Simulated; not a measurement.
Geometry optimisation: input, command and trajectory.

```yaml
crystal:
  lattice:
    - [0.0, -3.6232111383, 3.6232111383]
    - [-3.6232111383, 3.6232111383, 0.0]
    - [-3.6232111383, -3.6232111383, -3.6232111383]
  atoms:
    - { symbol: Al, position: [0.0, 0.0, 0.0] }
    - { symbol: Al, position: [0.6666666667, 0.3333333333, 0.6666666667] }
    - { symbol: Sb, position: [0.3333333333, 0.6666666667, 0.3333333333] }
    - { symbol: Ni, position: [0.5, 1.0, 0.0], spin: 0.2 }
    - { symbol: Ni, position: [0.1666666667, 0.3333333333, 0.6666666667], spin: 0.2 }
    - { symbol: Ni, position: [0.8333333333, 0.6666666667, 0.3333333333], spin: 0.2 }
    - { symbol: Ni, position: [0.5, 0.5, 0.0], spin: 0.2 }
    - { symbol: Ni, position: [0.1666666667, 0.8333333333, 0.6666666667], spin: 0.2 }
    - { symbol: Ni, position: [0.8333333333, 0.1666666667, 0.3333333333], spin: 0.2 }
    - { symbol: Ni, position: [0.0, 0.5, 0.0], spin: 0.2 }
    - { symbol: Ni, position: [0.6666666667, 0.8333333333, 0.6666666667], spin: 0.2 }
    - { symbol: Ni, position: [0.3333333333, 0.1666666667, 0.3333333333], spin: 0.2 }
basis:
  ecutwfc: 420
kpoints:
  mp_grid: { grid: [12, 12, 6] }
hamiltonian:
  xc: pbe
scf:
  occupations: { method: gaussian, width: 0.1 }
output:
  forces: true
  stress: true
  eigenvalues: true
  populations: true
magnetization:
  spin_polarized: true
relax:
  adjacent_minimum: "off"
  f_tol: 0.015
  max_steps: 60
  cell: { stress_tol: 0.15 }
```

```bash
dft run input.yaml --threads 2 --pin off --max-ram 5120MiB --backend cpu --events-out ev --progress --plain --runs-dir out
```

Method: DFT PBE, scalar-relativistic, plane waves, PAW.

Of 6 frames 5 are shown, positions in Å and forces in eV/Å; the SCF threshold varies from step to step. Steps run on the plane waves of an earlier cell, with a Pulay correction in the pressure. The basis is chosen afresh for the last frame, the zero of the energies, and at times for earlier ones too; energy and pressure step there, also at an unchanged geometry.

```xyz
12
Lattice="0.0000 -3.6232 3.6232 -3.6232 3.6232 0.0000 -3.6232 -3.6232 -3.6232" Properties=species:S:1:pos:R:3:forces:R:3 pbc="T T T" step=1 free_energy_over_end_meV_per_atom=7.50 pressure_GPa=0.34
Al    0.0000    0.0000    0.0000    0.1479    0.1479    0.1479
Al   -3.6232   -3.6232    0.0000   -0.1479   -0.1479   -0.1479
Sb   -3.6232    0.0000    0.0000    0.0000    0.0000    0.0000
Ni   -3.6232    1.8116    1.8116   -0.0065    0.4273    0.4273
Ni   -3.6232   -1.8116   -1.8116    0.0065   -0.4273   -0.4273
Ni   -3.6232   -1.8116    1.8116    0.0000    0.0000    0.0000
Ni   -1.8116    0.0000    1.8116    0.4273   -0.0065    0.4273
Ni   -5.4348    0.0000   -1.8116   -0.4273    0.0065   -0.4273
Ni   -1.8116   -3.6232    1.8116    0.0000    0.0000    0.0000
Ni   -1.8116    1.8116    0.0000    0.4273    0.4273   -0.0065
Ni   -5.4348   -1.8116    0.0000   -0.4273   -0.4273    0.0065
Ni   -1.8116   -1.8116    0.0000    0.0000    0.0000    0.0000
12
Lattice="0.0000 -3.6254 3.6254 -3.6254 3.6254 0.0000 -3.6235 -3.6235 -3.6235" Properties=species:S:1:pos:R:3:forces:R:3 pbc="T T T" step=2 free_energy_over_end_meV_per_atom=2.16 pressure_GPa=-0.08
Al    0.0017    0.0017    0.0017    0.0673    0.0673    0.0673
Al   -3.6258   -3.6258   -0.0005   -0.0673   -0.0673   -0.0673
Sb   -3.6247    0.0006    0.0006    0.0000    0.0000    0.0000
Ni   -3.6232    1.8287    1.8287   -0.0089    0.2290    0.2290
Ni   -3.6263   -1.8274   -1.8274    0.0089   -0.2290   -0.2290
Ni   -3.6247   -1.8121    1.8133    0.0000    0.0000    0.0000
Ni   -1.7967    0.0022    1.8287    0.2290   -0.0089    0.2290
Ni   -5.4528   -0.0009   -1.8274   -0.2290    0.0089   -0.2290
Ni   -1.8121   -3.6247    1.8133    0.0000    0.0000    0.0000
Ni   -1.7967    1.8287    0.0022    0.2290    0.2290   -0.0089
Ni   -5.4528   -1.8274   -0.0009   -0.2290   -0.2290    0.0089
Ni   -1.8121   -1.8121    0.0006    0.0000    0.0000    0.0000
12
Lattice="0.0000 -3.6231 3.6231 -3.6231 3.6231 0.0000 -3.6176 -3.6176 -3.6176" Properties=species:S:1:pos:R:3:forces:R:3 pbc="T T T" step=3 free_energy_over_end_meV_per_atom=0.04 pressure_GPa=0.42
Al    0.0014    0.0014    0.0014   -0.0243   -0.0243   -0.0243
Al   -3.6209   -3.6209    0.0022    0.0243    0.0243    0.0243
Sb   -3.6212    0.0018    0.0018    0.0000    0.0000    0.0000
Ni   -3.6195    1.8466    1.8466   -0.0049   -0.0065   -0.0065
Ni   -3.6230   -1.8430   -1.8430    0.0049    0.0065    0.0065
Ni   -3.6212   -1.8097    1.8134    0.0000    0.0000    0.0000
Ni   -1.7765    0.0035    1.8466   -0.0065   -0.0049   -0.0065
Ni   -5.4660    0.0001   -1.8430    0.0065    0.0049    0.0065
Ni   -1.8097   -3.6212    1.8134    0.0000    0.0000    0.0000
Ni   -1.7765    1.8466    0.0035   -0.0065   -0.0065   -0.0049
Ni   -5.4660   -1.8430    0.0001    0.0065    0.0065    0.0049
Ni   -1.8097   -1.8097    0.0018    0.0000    0.0000    0.0000
12
Lattice="0.0000 -3.6244 3.6244 -3.6244 3.6244 0.0000 -3.6221 -3.6221 -3.6221" Properties=species:S:1:pos:R:3:forces:R:3 pbc="T T T" step=4 free_energy_over_end_meV_per_atom=0.01 pressure_GPa=0.06
Al    0.0011    0.0011    0.0011   -0.0184   -0.0184   -0.0184
Al   -3.6240   -3.6240    0.0004    0.0184    0.0184    0.0184
Sb   -3.6237    0.0008    0.0008    0.0000    0.0000    0.0000
Ni   -3.6212    1.8471    1.8471    0.0011   -0.0015   -0.0015
Ni   -3.6262   -1.8455   -1.8455   -0.0011    0.0015    0.0015
Ni   -3.6237   -1.8115    1.8130    0.0000    0.0000    0.0000
Ni   -1.7774    0.0033    1.8471   -0.0015    0.0011   -0.0015
Ni   -5.4700   -0.0017   -1.8455    0.0015   -0.0011    0.0015
Ni   -1.8115   -3.6237    1.8130    0.0000    0.0000    0.0000
Ni   -1.7774    1.8471    0.0033   -0.0015   -0.0015    0.0011
Ni   -5.4700   -1.8455   -0.0017    0.0015    0.0015   -0.0011
Ni   -1.8115   -1.8115    0.0008    0.0000    0.0000    0.0000
12
Lattice="0.0000 -3.6254 3.6254 -3.6254 3.6254 0.0000 -3.6215 -3.6215 -3.6215" Properties=species:S:1:pos:R:3:forces:R:3 pbc="T T T" step=6 free_energy_over_end_meV_per_atom=0.00 pressure_GPa=-0.01
Al   -0.0003   -0.0003   -0.0003   -0.0079   -0.0079   -0.0079
Al   -3.6225   -3.6225    0.0029    0.0079    0.0079    0.0079
Sb   -3.6241    0.0013    0.0013    0.0000    0.0000    0.0000
Ni   -3.6221    1.8477    1.8477    0.0001    0.0002    0.0002
Ni   -3.6260   -1.8450   -1.8450   -0.0001   -0.0002   -0.0002
Ni   -3.6241   -1.8114    1.8140    0.0000    0.0000    0.0000
Ni   -1.7777    0.0033    1.8477    0.0002    0.0001    0.0002
Ni   -5.4705   -0.0006   -1.8450   -0.0002   -0.0001   -0.0002
Ni   -1.8114   -3.6241    1.8140    0.0000    0.0000    0.0000
Ni   -1.7777    1.8477    0.0033    0.0002    0.0002    0.0001
Ni   -5.4705   -1.8450   -0.0006   -0.0002   -0.0002   -0.0001
Ni   -1.8114   -1.8114    0.0013    0.0000    0.0000    0.0000
```

Time: 17 min on 2 threads of Intel(R) Xeon(R) Platinum 8488C (Sapphire Rapids) (shared host), peak memory 2.1 GiB.

Spin-orbit coupling is left out, which matters for the bands of heavy elements.